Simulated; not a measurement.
Field gradients of Ta2Be17 from run to run

Cell of run 1: a Materials Project structure (computed, not necessarily an observed phase), atoms as given.

```
Ta Be
1.0
     3.67743    2.12317    3.56718
    -3.67743    2.12317    3.56718
     0.00000   -4.24633    3.56718
Ta Be
2 17
Direct
  0.84037 0.84037 0.84037
  0.15963 0.15963 0.15963
  0.59909 0.59909 0.59909
  0.40091 0.40091 0.40091
  0.50000 0.50000 0.00000
  0.50000 0.00000 0.50000
  0.00000 0.50000 0.50000
  0.50000 0.20430 0.79570
  0.20430 0.79570 0.50000
  0.79570 0.50000 0.20430
  0.50000 0.79570 0.20430
  0.79570 0.20430 0.50000
  0.20430 0.50000 0.79570
  0.33891 0.84735 0.84735
  0.84735 0.84735 0.33891
  0.84735 0.33891 0.84735
  0.66109 0.15265 0.15265
  0.15265 0.15265 0.66109
  0.15265 0.66109 0.15265
```

Sites (sets of like atoms) are named by element and the number of their first atom in this list.

All runs are DFT with the program (plane waves and PAW, scalar-relativistic unless spin–orbit coupling is named, Γ-centred meshes, Fermi–Dirac smearing where given) in this cell.

Run 1: PBE, atoms as given; 420 eV, 6×6×6 k-points, smearing 0.05 eV.
Run 2: r2SCAN, atoms as given; 500 eV, 6×6×6 k-points, smearing 0.05 eV.
Run 3: PBE with spin–orbit coupling, atoms as given; 420 eV, 6×6×6 k-points, smearing 0.05 eV.

```csv
run,Ta V_zz (η),Be3 V_zz (η),Be5 V_zz (η),Be8 V_zz (η)
1,2.77 (0.00),-0.23 (0.00),0.15 (0.20),0.27 (0.94)
2,?,?,?,?
3,3.05 (0.00),-0.23 (0.00),0.15 (0.21),0.27 (0.93)
```

V_zz in 10²¹ V/m²; 4 of the 5 sets of like atoms are followed.

**Question.** Estimate the row of run 2.

**Answer.** Ta: 2.38 (0.00); Be3: -0.21 (0.00); Be5: 0.14 (0.22); Be8: 0.25 (0.93). It lies nearest to run 1, from whose tensors on these sites it differs by 0.39 at most (largest principal value of the difference, on Ta). Taken one at a time, the functional (r2SCAN with its higher cutoff) moves the tensors on these sites by up to 0.39 (largest principal value of the change, on Ta), spin–orbit coupling by 0.28 (Ta). Without a gap such differences can lie within the error of the k-mesh, so this order isn't firm.

With these PAW files V_zz is typically within 2 to 3 % of all-electron values, but misses above 10 % occur on Ta. In runs 1, 2, 3 there is no gap above 0.1 eV, so the gradients can move by 10 % or more with the k-mesh.

Run times: 3 timed runs behind this (inputs of 19 atoms) needed 23 s to 3.3 min of wall time each, on one thread of Arm Neoverse V2. Launch command: `dft run input.yaml --threads 1 --pin off --max-ram 2560MiB --backend cpu --events-out ev --progress --plain --runs-dir out`. The hosts were shared with other jobs. The program was a development build.
